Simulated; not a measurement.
# Ga2O3 (P1): further runs

The runs below take Ga2O3 through relaxation of cell and atoms, single point, with r2SCAN+D3(BJ), PBE.

All numbers are computed with an electronic-structure code; they aren't measurements. Logs are shortened: lines on timing, memory, paths and dates and some standing lists are left out, and cuts for length are marked.

### 1 The crystal as given

The typed cell holds 10 atoms: a = 5.282 Å, b = 5.069 Å, c = 5.559 Å, α = 62.66°, β = 59.82°, γ = 57.09°.

### 2 Relaxation of cell and atoms, r2SCAN+D3(BJ)

File input.yaml:

```yaml
crystal:
  lattice:
    - [2.58793443, 1.46547069, 4.365175]
    - [-2.35918559, 1.54185987, 4.21336773]
    - [0.1805294, -3.3803639, 4.40909768]
  atoms:
    - { symbol: Ga, position: [0.32497161, 0.37031145, 0.35198282] }
    - { symbol: Ga, position: [0.14725398, 0.14440322, 0.1397379] }
    - { symbol: Ga, position: [0.64084405, 0.65813649, 0.6333663] }
    - { symbol: Ga, position: [0.84656126, 0.8593385, 0.85637709] }
    - { symbol: O, position: [0.55723111, 0.95958374, 0.24781688] }
    - { symbol: O, position: [0.24925324, 0.55421211, 0.94762607] }
    - { symbol: O, position: [0.95847097, 0.24754537, 0.54997002] }
    - { symbol: O, position: [0.44956687, 0.04089686, 0.75390591] }
    - { symbol: O, position: [0.74628567, 0.43622555, 0.08054474] }
    - { symbol: O, position: [0.07956124, 0.72934671, 0.43867228] }
hamiltonian:
  xc: r2scan
  pseudopotentials: { kind: paw }
  dispersion: d3bj
kpoints:
  mp_grid: { grid: [7, 7, 6] }
scf:
  occupations: { method: fermi_dirac, width: 0.05 }
output:
  forces: true
  stress: true
  eigenvalues: true
  write_density: true
  write_potential: true
  elf: true
  volumetric_format: npy
relax:
  f_tol: 0.01
  max_steps: 40
  cell: { stress_tol: 0.05 }
```

Potentials or basis: built-in PAW.

Command:

```bash
dft run input.yaml --threads 4 --pin off --max-ram 11264MiB --backend cpu --events-out ev --progress --plain --runs-dir out
```

The program printed:

```text
Warning: the engine holds no damping parameters fitted to this dispersion correction and functional, so the run takes those fitted to r2scan beside the three-body term, which d3bj leaves out (hamiltonian.dispersion, under Limitations)
Warning: RAYON_NUM_THREADS=4 ignored (pool sized by the plan → 4); use --threads N
Engine: dft, aarch64-unknown-linux-gnu
Pseudopotentials: kind: paw
Pseudopotential: Ga, paw, valence charge 13, recommended cutoff 500 eV (meta_gga), Ga.paw
Pseudopotential: O, paw, valence charge 6, recommended cutoff 500 eV (meta_gga), O.paw
Functional definition: r2SCAN
  parameter k0 = 0.174
  parameter k1 = 0.065
  parameter a1 = 4.9479
  exchange = r2scan_x(k0 = k0, k1 = k1, a1 = a1)
  correlation = r2scan_c
Crystal: 10 atoms, lattice volume = 104.408 Å³
Basis set: ecut = 500 eV, 2639 PW (Γ), exchange–correlation on 160×160×180 points (64 copies of the dense FFT grid, shifted against one another)
Bands: 54, of which v1, the nominal top of the filled ones, is band 44 counted from 1 (43 counted from 0)
Symmetry: 1 space group operations
Space group: P1 (ITA 1), of the structure as read, at distance tolerance 4.7e-5 Å
k-points: 148 of 294 (time reversal used)
Non-local potential: Ga, projectors of the file, l = 0: 2, l = 1: 2, l = 2: 3, l = 3: 1
Non-local potential: O, projectors of the file, l = 0: 2, l = 1: 2, l = 2: 1
PAW form: soft (Blöchl's): semilocal exchange-correlation on the pseudo side does not see the compensation charge
PAW frozen core: Ga, regenerated for the run's functional (the file was generated under x = pbe(κ = 0.804, μ = 0.2195149727645171), c = pbe(β = 0.06672455060314922))
PAW frozen core: O, regenerated for the run's functional (the file was generated under x = pbe(κ = 0.804, μ = 0.2195149727645171), c = pbe(β = 0.06672455060314922))
PAW one-centre angular grid: Ga, 590 points (default); XC on 160 Gauss nodes
PAW one-centre angular grid: O, 302 points (default); XC on 160 Gauss nodes
Initial density: superposition of atomic densities (neutral atoms: chi_scale 0, normalization atom), corrected by the library's trained network
Initial wavefunctions: pseudopotential atomic-orbital guess
Functional: x = r2scan, c = r2scan; τ floored in thin density (d = 2e-4 eV/Å³)
SCF iter   1: F=—  HF=-18576.121430 eV  |F-HF|=—  |Δ(HF+E_count)|=         —  Δρ=1.45e-2  dr2=1.17e-1  dr2_τ=3.42e-1  ethr=1.77e-3  ⟨swp⟩=6.0  Hψ=29419  notcnv=0  defer=42
preconditioner: auto → Resta (q_TF=auto, 2.652 Å⁻¹)  ε∞=4.4  [insulator: Δε(μ)=2.085 eV  Ē_g=18.420 eV  σ=0.050 eV  W_gap=1.00  n_scr=30 (ndim 8)  ℏωp=34.1 eV  f_vac=0.013  D(μ)=0.00/eV (n_scr^D=0)  ε∞_Penn≈4.4]
SCF iter   2: F=—  HF=-18576.282732 eV  |F-HF|=—  |Δ(HF+E_count)|=   1.61e-1  Δρ=7.19e-3  dr2=3.10e-2  dr2_τ=1.43e-3  ethr=1.33e-4  ⟨swp⟩=2.0  Hψ=16666  notcnv=0  defer=649
SCF iter   3: F=—  HF=-18576.282845 eV  |F-HF|=—  |Δ(HF+E_count)|=   1.13e-4  Δρ=3.34e-3  dr2=4.15e-3  dr2_τ=4.67e-4  ethr=3.53e-5  ⟨swp⟩=3.0  Hψ=14546  notcnv=0  defer=649
SCF iter   4: F=—  HF=-18576.281915 eV  |F-HF|=—  |Δ(HF+E_count)|=   9.31e-4  Δρ=6.01e-4  dr2=2.99e-4  dr2_τ=7.58e-5  ethr=4.71e-6  ⟨swp⟩=2.0  Hψ=12250  notcnv=0  defer=649
SCF iter   5: F=—  HF=-18576.281968 eV  |F-HF|=—  |Δ(HF+E_count)|=   5.32e-5  Δρ=1.82e-4  dr2=1.90e-5  dr2_τ=2.47e-6  ethr=3.40e-7  ⟨swp⟩=2.7  Hψ=15115  notcnv=0  defer=649
SCF iter   6: F=—  HF=-18576.282026 eV  |F-HF|=—  |Δ(HF+E_count)|=   5.79e-5  Δρ=7.40e-5  dr2=4.60e-6  dr2_τ=7.19e-7  ethr=2.16e-8  ⟨swp⟩=2.0  Hψ=13855  notcnv=0  defer=649
SCF iter   7: F=—  HF=-18576.282025 eV  |F-HF|=—  |Δ(HF+E_count)|=   9.04e-7  Δρ=1.65e-5  dr2=2.07e-7  dr2_τ=2.54e-8  ethr=5.23e-9  ⟨swp⟩=2.0  Hψ=13855  notcnv=0  defer=649
SCF iter   8: F=-18576.282025 eV  HF=-18576.282025 eV  |F-HF|=4.63e-9  |Δ(HF+E_count)|=   1.67e-7  Δρ=4.02e-6  dr2=1.52e-8  dr2_τ=9.68e-10  ethr=1.14e-10  ⟨swp⟩=13.8  Hψ=56061  notcnv=0
SCF 1 converged in 8 iterations: F = -18576.282025 eV  dr2 = 1.52e-8
relax step   1: F+E_penalty+E_count = -18576.28202529 eV  Δ(F+E_penalty+E_count) = +0.000e0 eV  max|allowed force component| = 4.566e0 eV/Å  Δτ_max = 0.0000 Å  P = -10.782 GPa  Ω = 104.408 Å³  (8 SCF iters, dr2 threshold 1.00e-7 eV, accepted)
Crystal: 10 atoms, lattice volume = 100.984 Å³
Basis set: ecut = 500 eV, 2559 PW (Γ), exchange–correlation on 160×160×180 points (64 copies of the dense FFT grid, shifted against one another)
Initial density: handed on by an earlier stage of this run
Initial wavefunctions: those handed on with the density
[... 63 lines left out ...]
basis re-selected at this cell: Δ(F+E_penalty+E_count) = +6.244e-3 eV, ΔP = +0.011 GPa vs the last step (what re-selecting the basis moved, of the pressure what is left beyond the Pulay correction that the steps carried, after the strain that the cell walked since its last selection, with what the two solves' SCF thresholds leave and, on support functions, any second-order correction that the steps lacked; it is no measure of the basis error at this ecutwfc). The dense FFT grid was sized anew with the basis: this SCF ran on 40×40×40 points, the steps before it on 40×40×45, so part of this shift can come from that change (see relax.cell in the input reference). This SCF's stress stands 3.96e-2 GPa from its target on what of the cell is left free (relax.cell.stress_tol is 5.00e-2 GPa) and its largest allowed force component is 2.93e-3 eV/Å (relax.f_tol is 1.00e-2 eV/Å): within both
SCF converged after 7 iterations
Free energy (F): -18578.691911 eV
Harris-Foulkes:  -18578.691911 eV  (|F-HF|=2.18e-11)
Internal energy: -18578.691911 eV  (E = F + TS)
E sigma→0 (E₀):  -18578.691911 eV
Fermi energy:    10.809577 eV
--- Per-component energies (eV) ---
  E_band       = -38.182414
  E_kinetic    = 1529.907927
  E_local      = -8499.999554  (includes V_loc(G=0)·N_el)
  E_nonlocal   = 2033.229725
  E_hartree    = 3856.785724
  E_xc         = -685.225981
  E_vxc        = -864.348430  (∫ρ·V_xc dr)
  E_paw        = -9022.430144  (= ΣΔE_a)
  E_vpaw       = -2001.692041  (= ΣTr[D̂ρ^β])
  E_aug_tail   = 0.005807  (compensation charges beyond the density's cutoff)
  E_vtau       = 51.142474  (kinetic-family band-sum trace: ∫τ·v_τ [+ j·A + Jᵃ·Aᵃ] dr)
  E_ewald      = -7787.130143
  E_disp       = -1.031348  (pairwise vdW)
  E_core_change = -2.803925  (= ΣΔE_core)
  E_smearing   = -0.000000  (= −TS)
  E_closure    = -0.000000  (closes the sum)
  Σ components = -18578.691911   (vs F -18578.691911, Δ=0.00e0)
--- Forces (eV/Å), atoms counted from 1 ---
  atom   1  Ga    -0.00006980    -0.00113925     0.00151176
  atom   2  Ga     0.00014173    -0.00006165    -0.00293441
  atom   3  Ga    -0.00003218     0.00016896    -0.00279423
  atom   4  Ga    -0.00004737     0.00010998     0.00113417
  atom   5  O      0.00051292     0.00065033     0.00142783
  atom   6  O     -0.00060669     0.00093799     0.00023510
  atom   7  O     -0.00069410     0.00052031     0.00053731
  atom   8  O     -0.00094677     0.00054101    -0.00019195
  atom   9  O      0.00010964    -0.00146268     0.00035176
  atom  10  O      0.00163298    -0.00026521     0.00072337
  max |Σ_I F_I| component: 7.06e-7 eV/Å
--- Stress (GPa, compression-positive) ---
        0.013907       0.001847      -0.010885
        0.001847      -0.014175       0.011148
       -0.010885       0.011149       0.032955
  P = ⅓ Tr σ = 0.0109 GPa (0.109 kbar)
--- Band table (eV; the first three rows and the last of 148) ---
  k-point 0: bands = ["-11.0608", "-9.0666", "-9.0665", "-9.0578", "-9.0298", "-9.0293", "-4.1036", "-4.1034", "-4.0158", "-4.0157", "-3.9082", "-3.8828", "-3.8325", "-3.8324", "-3.7991", "-3.7991", "-3.7417", "-3.7417", "-3.6844", "-3.6639", "-3.6612", "-3.6611", "-3.4545", "-3.4544", "-2.8672", "-2.8669", "1.6830", "2.3837", "3.5673", "3.5676", "4.5974", "5.0083", "5.2396", "5.2400", "5.5383", "7.9115", "7.9122", "8.3567", "8.3572", "8.6014", "8.6033", "8.6038", "8.6563", "8.6569", "12.5518", "16.5280", "16.6453", "18.7866", "20.1138", "20.1168", "20.2996", "20.7873", "21.1023", "21.1043"]
  k-point 1: bands = ["-10.9359", "-9.2119", "-9.0810", "-9.0797", "-9.0340", "-9.0193", "-4.0864", "-4.0842", "-4.0060", "-4.0004", "-3.9107", "-3.8868", "-3.8274", "-3.8259", "-3.8107", "-3.8082", "-3.7533", "-3.7476", "-3.6798", "-3.6673", "-3.6595", "-3.6296", "-3.4825", "-3.4506", "-2.9803", "-2.9042", "1.8452", "2.3266", "3.2070", "4.0911", "4.2539", "5.0529", "5.5811", "5.8881", "6.1563", "7.1780", "7.7881", "7.8882", "8.1482", "8.3401", "8.3885", "8.4898", "8.7270", "8.8387", "13.3641", "16.4240", "17.0142", "18.4087", "19.2009", "19.7776", "20.8428", "20.8848", "21.6048", "21.7217"]
  k-point 2: bands = ["-10.5866", "-9.5853", "-9.1161", "-9.1118", "-9.0379", "-9.0290", "-4.0488", "-4.0336", "-3.9809", "-3.9719", "-3.9180", "-3.8960", "-3.8526", "-3.8461", "-3.8080", "-3.8062", "-3.7672", "-3.7539", "-3.7045", "-3.6703", "-3.6572", "-3.5694", "-3.4799", "-3.4281", "-3.1871", "-3.0338", "2.1446", "2.6475", "2.6973", "4.1555", "4.8394", "5.5669", "5.6925", "6.3601", "6.7313", "6.8782", "7.2338", "7.2431", "7.9244", "7.9618", "8.1751", "8.2665", "8.7147", "8.8560", "14.8784", "16.2966", "16.9807", "17.6022", "19.1059", "19.3710", "20.7284", "21.3176", "21.5430", "22.0399"]
  k-point 147: bands = ["-10.1597", "-9.9391", "-9.2051", "-9.1352", "-9.1143", "-8.9832", "-4.0499", "-3.9979", "-3.9833", "-3.9411", "-3.9136", "-3.9059", "-3.8954", "-3.8776", "-3.8172", "-3.7928", "-3.7705", "-3.7552", "-3.6904", "-3.6627", "-3.6544", "-3.6457", "-3.5273", "-3.4383", "-3.2037", "-3.0168", "2.3456", "2.7022", "3.4259", "3.9064", "5.0499", "5.1312", "5.8490", "6.2931", "6.7681", "6.9501", "7.0183", "7.3711", "7.7596", "7.8793", "7.9998", "8.3265", "8.5299", "8.7049", "16.0989", "16.2875", "16.8352", "17.0320", "18.9522", "19.8827", "20.1157", "21.0463", "21.6565", "21.7417"]
--- Relaxed structure (5 steps of the walk, 5 accepted, 1 SCFs on fresh bases) ---
  F+E_penalty+E_count = -18578.69191084 eV   max|allowed force component| = 2.934e-3 eV/Å   (the final SCF, on the basis selected at the relaxed cell)
  cell:  # Å, volume = 95.6944 Å³
    - [2.4869685561875867, 1.4355802194511054, 4.467049812801554]
    - [-2.486365175588305, 1.4356445934307387, 4.466767460659758]
    - [0.00035945864454470233, -2.8718949164086, 4.467081830007505]
  atoms:
    - { symbol: Ga, position: [0.35544275568091815, 0.3554096925959651, 0.3553951895081441] }
    - { symbol: Ga, position: [0.14459639379105152, 0.14460402073028794, 0.14460118779748676] }
    - { symbol: Ga, position: [0.6445828602882611, 0.6446109532214361, 0.6446018584955248] }
    - { symbol: Ga, position: [0.8554182645696444, 0.8554096814681439, 0.8554170419730263] }
    - { symbol: O, position: [0.5535925095969915, 0.9463495842663343, 0.2500228413999175] }
    - { symbol: O, position: [0.2499984705874274, 0.5536050737426492, 0.9463935323069412] }
    - { symbol: O, position: [0.9463720055719316, 0.24998784956517234, 0.5536320542808165] }
    - { symbol: O, position: [0.44637882933512957, 0.05362104854206767, 0.7499962703116444] }
    - { symbol: O, position: [0.750023815095705, 0.44637751945004356, 0.05358662264822911] }
    - { symbol: O, position: [0.053594095482940696, 0.7500245764179013, 0.44635341127827] }
```

Wall time 6.2 min (4 threads of Arm Neoverse V1, shared host); peak memory 1.2 GiB.

What came out:

```yaml
Free_energy: -18578.6919 eV
Relaxed_volume: 9.57 Å³/atom
Relaxed_cell: a = 5.310 Å, b = 5.310 Å, c = 5.311 Å, α = 55.85°, β = 55.85°, γ = 55.85°
Space_group_after_relaxing_to_0.05_Å: R-3c (No. 167)
Energy_gained_by_relaxing: 241.0 meV/atom
Ionic_steps: 6
Pressure_after_relaxing: 0.0 GPa
Band_gap_on_the_k_mesh: 3.64 eV, indirect (least direct gap 3.89 eV)
```

Forces on the atoms (eV/Å):
```
Ga   0.000 -0.001  0.002
Ga   0.000  0.000 -0.003
Ga   0.000  0.000 -0.003
Ga   0.000  0.000  0.001
O    0.001  0.001  0.001
O   -0.001  0.001  0.000
O   -0.001  0.001  0.001
O   -0.001  0.001  0.000
O    0.000 -0.001  0.000
O    0.002  0.000  0.001
```

Step by step:
| step | energy change (eV) | largest force (eV/Å) | volume (Å³) |
| --- | --- | --- | --- |
| 1 | 0.0000 | 4.8453 | 104.41 |
| 2 | -1.3746 | 2.9869 | 100.98 |
| 3 | -2.2546 | 1.2033 | 97.26 |
| 4 | -2.4133 | 0.0850 | 95.75 |
| 5 | -2.4161 | 0.0032 | 95.69 |
| 6 | -2.4099 | 0.0029 | 95.69 |

Final structure:
```
Ga O
1.0
     2.48697    1.43558    4.46705
    -2.48637    1.43564    4.46677
     0.00036   -2.87189    4.46708
Ga O
4 6
Cartesian
  0.0004 -0.0001 4.7629
  0.0001 -0.0001 1.9378
  0.0006 -0.0004 8.6382
  0.0008 -0.0006 11.4633
  -0.9761 1.4353 7.8169
  -0.7544 -1.5643 7.8172
  1.7322 0.1275 7.8172
  0.9771 -1.4361 5.5838
  0.7554 1.5637 5.5836
  -1.7314 -0.1282 5.5835
```

Levels at points of the mesh, in eV from the valence-band top:
| k point | band 42 | band 43 | band 44 | band 45 | band 46 | band 47 |
| --- | --- | --- | --- | --- | --- | --- |
| (0.00, 0.00, 0.00) | -0.31 | -0.26 | -0.26 | 3.64 | 7.61 | 7.73 |
| (0.00, 0.00, -0.50) | -1.01 | -0.16 | -0.16 | 7.32 | 7.32 | 7.64 |

Caveat: odd divisions of the mesh miss points on the zone boundary, where band edges often lie, so the gap on the mesh can be too wide; the plane-wave basis is chosen anew once the cell has moved, so the energies of steps on either side of that aren't comparable; the PAW data sets come from PBE, with cores solved anew for the run's functional, which leaves a small shift of forces and pressure; the dispersion damping was fitted for another functional or another form of the correction.

### 3 Single point, PBE

Edit input.yaml of step 2 so:

```diff
@@ -17,5 +17,4 @@
 hamiltonian:
-  xc: r2scan
+  xc: pbe
   pseudopotentials: { kind: paw }
-  dispersion: d3bj
 kpoints:
@@ -24,2 +23,4 @@
   occupations: { method: fermi_dirac, width: 0.05 }
+basis:
+  ecutwfc: "350 eV"
 output:
@@ -28,9 +29 @@
   eigenvalues: true
-  write_density: true
-  write_potential: true
-  elf: true
-  volumetric_format: npy
-relax:
-  f_tol: 0.01
-  max_steps: 40
-  cell: { stress_tol: 0.05 }
```

Potentials or basis: built-in PAW.

Command:

```bash
dft run input.yaml --threads 4 --pin off --max-ram 11264MiB --backend cpu --events-out ev --progress --plain --runs-dir out
```

It took 18 s on 4 threads of Arm Neoverse V1, shared host; peak memory 0.71 GiB.

Results (log left out):

| Quantity | Value |
| --- | --- |
| Free energy | -18537.3186 eV |
| Pressure | -0.6 GPa |
| Largest force | 5.038 eV/Å |
| Band gap on the k mesh | 1.43 eV, indirect (least direct gap 1.48 eV) |

Forces in eV/Å, atoms in the order of the input:
```
Ga   4.663  1.476 -0.506
Ga  -0.084 -0.407 -0.819
Ga  -0.154 -0.577 -1.051
Ga   0.567 -0.136  0.616
O    0.040 -0.149 -0.482
O   -0.401  0.486 -0.308
O   -0.618 -0.998 -0.594
O    0.217 -0.077  0.742
O    0.147  0.719 -0.069
O   -4.377 -0.336  2.473
```

Stress tensor (GPa, compression positive):
```
  5.94   3.13  -9.26
  3.13 -21.16   3.18
 -9.26   3.18  13.40
```

Levels at points of the mesh, in eV from the valence-band top:
| k point | band 42 | band 43 | band 44 | band 45 | band 46 | band 47 |
| --- | --- | --- | --- | --- | --- | --- |
| (0.00, 0.00, 0.00) | -0.56 | -0.45 | -0.05 | 1.43 | 5.26 | 5.79 |
| (0.00, 0.00, -0.50) | -0.95 | -0.42 | -0.08 | 4.76 | 5.00 | 5.08 |

Caveat: odd divisions of the mesh miss points on the zone boundary, where band edges often lie, so the gap on the mesh can be too wide; the pressure holds a Pulay correction of +7.6 GPa for the finite cutoff; forces of over 1 eV/Å show positions far from the minimum, so gaps and moduli don't describe the material at rest; the cutoff lies under the one recommended for these potentials. PBE gaps usually lie below the measured ones, often by a third to a half.

### 4 Single point, PBE

Edit input.yaml of step 3 so:

```diff
@@ -20,7 +20,5 @@
 kpoints:
-  mp_grid: { grid: [7, 7, 6] }
+  mp_grid: { grid: [9, 9, 8] }
 scf:
   occupations: { method: fermi_dirac, width: 0.05 }
-basis:
-  ecutwfc: "350 eV"
 output:
@@ -29 +27,5 @@
   eigenvalues: true
+  write_density: true
+  write_potential: true
+  elf: true
+  volumetric_format: npy
```

Command:

```bash
dft run input.yaml --threads 4 --pin off --max-ram 11264MiB --backend cpu --events-out ev --progress --plain --runs-dir out
```

Wall time 71 s (4 threads of Arm Neoverse V1, shared host); peak memory 1.4 GiB.

It converged, with:

```
Free energy            : -18537.8955 eV
Pressure               : -0.6 GPa
Largest force          : 4.970 eV/Å
Band gap on the k mesh : 1.45 eV, indirect (least direct gap 1.50 eV)
```

Forces in eV/Å, atoms in the order of the input:
```
Ga   4.594  1.468 -0.456
Ga  -0.086 -0.425 -0.805
Ga  -0.146 -0.573 -1.040
Ga   0.578 -0.120  0.597
O    0.042 -0.147 -0.491
O   -0.389  0.474 -0.285
O   -0.612 -1.005 -0.619
O    0.210 -0.057  0.726
O    0.125  0.721 -0.068
O   -4.316 -0.335  2.442
```

Stress tensor (GPa, compression positive):
```
  6.03   3.14  -9.23
  3.14 -21.09   3.29
 -9.23   3.29  13.29
```

Levels at points of the mesh, in eV from the valence-band top:
| k point | band 41 | band 42 | band 43 | band 44 | band 45 | band 46 | band 47 | band 48 |
| --- | --- | --- | --- | --- | --- | --- | --- | --- |
| (0.00, 0.00, 0.00) | -0.82 | -0.56 | -0.45 | -0.05 | 1.45 | 5.27 | 5.80 | 7.13 |
| (0.00, 0.00, -0.50) | -1.26 | -0.95 | -0.42 | -0.08 | 4.76 | 5.01 | 5.09 | 6.13 |

Caveat: odd divisions of the mesh miss points on the zone boundary, where band edges often lie, so the gap on the mesh can be too wide; the pressure holds a Pulay correction of +0.8 GPa for the finite cutoff; forces of over 1 eV/Å show positions far from the minimum, so gaps and moduli don't describe the material at rest.

### 5 Overview

| task | level | cell | k mesh | cutoff (eV) | gap on the mesh (eV) | pressure (GPa) | largest force (eV/Å) |
| --- | --- | --- | --- | --- | --- | --- | --- |
| relaxation of cell and atoms | r2SCAN+D3(BJ) | relaxed | 7 × 7 × 6 | 500 | 3.64 | 0.0 | - |
| single point | PBE | as given | 7 × 7 × 6 | 350 | 1.43 | -0.6 | 5.04 |
| single point | PBE | as given | 9 × 9 × 8 | 420 | 1.45 | -0.6 | 4.97 |

Alike in all rows: potentials or basis built-in PAW; no spin polarisation; smearing fermi-dirac 0.05 eV.

Caveats: odd divisions of the mesh miss points on the zone boundary, where band edges often lie, so the gap on the mesh can be too wide; forces of over 1 eV/Å show positions far from the minimum, so gaps and moduli don't describe the material at rest (some runs); the plane-wave basis is chosen anew once the cell has moved, so the energies of steps on either side of that aren't comparable (some runs); the PAW data sets come from PBE, with cores solved anew for the run's functional, which leaves a small shift of forces and pressure (some runs); the dispersion damping was fitted for another functional or another form of the correction (some runs); the pressure holds a Pulay correction of +7.6 GPa for the finite cutoff (some runs); the cutoff lies under the one recommended for these potentials (some runs).

Absolute energies hang on the potentials; compare differences alone.
